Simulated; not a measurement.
# La2MoO6: the cost of one run

Computed, not measured: unnamed code, DFT, HSE06, no spin polarisation, plane waves, PAW.

### 1 Geometry

Symmetry: I-42m, No. 121, tetragonal system. Conventional cell: a = 4.128 Å, b = 4.128 Å, c = 16.141 Å, α = 90.00°, β = 90.00°, γ = 90.00°. O (site symmetry m) is surrounded by 1 Mo at 1.75 Å and 1 La at 2.35 Å. O (site symmetry -4) has 4 La at 2.40 Å as nearest neighbours. La (site symmetry 2mm) is surrounded by 6 O at 2.35 to 2.40 Å. Mo (site symmetry -42m) is surrounded by 4 O at 1.75 Å.

Coordinates:

```cif
data_structure
_symmetry_space_group_name_H-M 'P 1'
_symmetry_Int_Tables_number 1
_cell_length_a 4.1275
_cell_length_b 4.1275
_cell_length_c 8.5819
_cell_angle_alpha 76.085
_cell_angle_beta 76.085
_cell_angle_gamma 90.000
_cell_volume 137.49
loop_
_atom_site_label
_atom_site_type_symbol
_atom_site_fract_x
_atom_site_fract_y
_atom_site_fract_z
_atom_site_occupancy
O1 O 0.31000 0.31000 0.88000 1
O2 O 0.69000 0.19000 0.12000 1
O3 O 0.81000 0.81000 0.88000 1
O4 O 0.19000 0.69000 0.12000 1
O5 O 0.75000 0.25000 0.50000 1
O6 O 0.25000 0.75000 0.50000 1
La1 La 0.17400 0.17400 0.65200 1
La2 La 0.82600 0.82600 0.34800 1
Mo1 Mo 0.50000 0.50000 0.00000 1
```

### 2 The calculation

Input file input.yaml:

```yaml
crystal:
  lattice:
    - [0.0, 4.127541, 0.0]
    - [4.127541, 0.0, 0.0]
    - [2.063771, 2.063771, -8.070358]
  atoms:
    - { symbol: O, position: [0.31, 0.31, 0.88] }
    - { symbol: O, position: [0.69, 0.19, 0.12] }
    - { symbol: O, position: [0.81, 0.81, 0.88] }
    - { symbol: O, position: [0.19, 0.69, 0.12] }
    - { symbol: O, position: [0.75, 0.25, 0.5] }
    - { symbol: O, position: [0.25, 0.75, 0.5] }
    - { symbol: La, position: [0.174, 0.174, 0.652] }
    - { symbol: La, position: [0.826, 0.826, 0.348] }
    - { symbol: Mo, position: [0.5, 0.5, 0.0] }
  symmetry: { tolerance: 0.0003 }
kpoints:
  mp_grid: { grid: [3, 3, 3], shift: [0, 0, 0] }
magnetization:
  spin_polarized: false
scf:
  occupations: { method: fermi_dirac, width: 0.0197 }
hamiltonian:
  pseudopotentials: { kind: paw }
  xc: hse06
basis:
  ecutwfc: 420
  fft_grid_basis: typed
output:
  forces: true
  stress: true
  eigenvalues: true
  bader: true
  populations: true
  elf: true
  write_potential: true
  volumetric_format: npy
  dos:
    e_range: [-12, 8]
    de: 0.05
    projected: { site_lists: { La: [La], Mo: [Mo], O: [O] } }
```

What time and memory should one allow on 2 threads of an Arm CPU, shared host?

About 86 s, with a peak of 1.4 GiB.
